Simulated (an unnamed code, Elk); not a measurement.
Core levels of TiS$_{2}$

```
CELL_PARAMETERS angstrom
2.94000 -1.70450 0.00000
2.94000 1.70450 0.00000
-1.08423 0.00000 11.70991
ATOMIC_POSITIONS crystal
Ti 0.00000 0.00000 0.00000
S 0.68880 0.68880 0.12210
S 0.31120 0.31120 0.87790
```

Atoms are numbered in the order listed.

The cell is COD entry 2106942, as deposited and not checked against the literature; nothing was relaxed.

These are results of Elk 11.2.3 with local patches, DFT, PBE, all-electron APW+lo, Dirac cores, scalar-relativistic bands, not measurements.

Settings: a Γ-centred 11×11×3 k mesh, Fermi–Dirac smearing of 0.0272 eV, R·Kmax = 8 on the mean sphere radius, lmax = 10, no spin polarisation; local orbitals for empty d or f shells were added to the species files; the unnamed code's LAPW agrees with Elk's plain run of this crystal in finding no gap (where the two part, Elk's levels and gaps are left out).

Levels are Kohn–Sham eigenvalues in eV below the Fermi level. Cores are solved by the Dirac equation on point nuclei, without Breit or QED terms; the bands are scalar-relativistic. These are initial-state values: measured binding energies are usually larger (except deep s levels of the heaviest atoms), while splittings and shifts carry over better.

Ti1 (sphere radius 2.20 bohr, 19.87 e inside): 1s 4863.2, 2s 532.29, 2p1/2 443.43, 2p3/2 437.66

(1) List the core levels of S2.

(2) What are the spin–orbit splittings of the core shells of Ti1?

Shifts from these values (positive: deeper below the Fermi level) under changes of the run:

| change | Ti1 1s (eV) | Ti1 2p3/2 (eV) | S2 1s (eV) | S2 2p3/2 (eV) |
| --- | --- | --- | --- | --- |
| volume scaled by 0.94 | -0.29 | -0.27 | 0.00 | +0.03 |
| volume scaled by 0.98 | -0.09 | -0.08 | 0.00 | +0.01 |
| volume scaled by 1.01 | +0.04 | +0.04 | 0.00 | -0.01 |
| volume scaled by 0.96 | -0.18 | -0.17 | +0.01 | +0.03 |
| volume scaled by 0.99 | -0.04 | -0.04 | 0.00 | +0.01 |
| volume scaled by 1.02 | +0.08 | +0.08 | -0.01 | -0.02 |

Answers

(1) 1s 2399.1, 2s 205.17, 2p1/2 150.79, 2p3/2 149.53.

(2) 2p 5.8 eV.

Wall time with 3 atoms in the input: unnamed code, 92 s, on one thread of Intel Xeon Platinum 8375C (Ice Lake) or Intel Xeon Platinum 8488C (Sapphire Rapids), where recorded. Some hosts were shared, and the unnamed code was a development build.
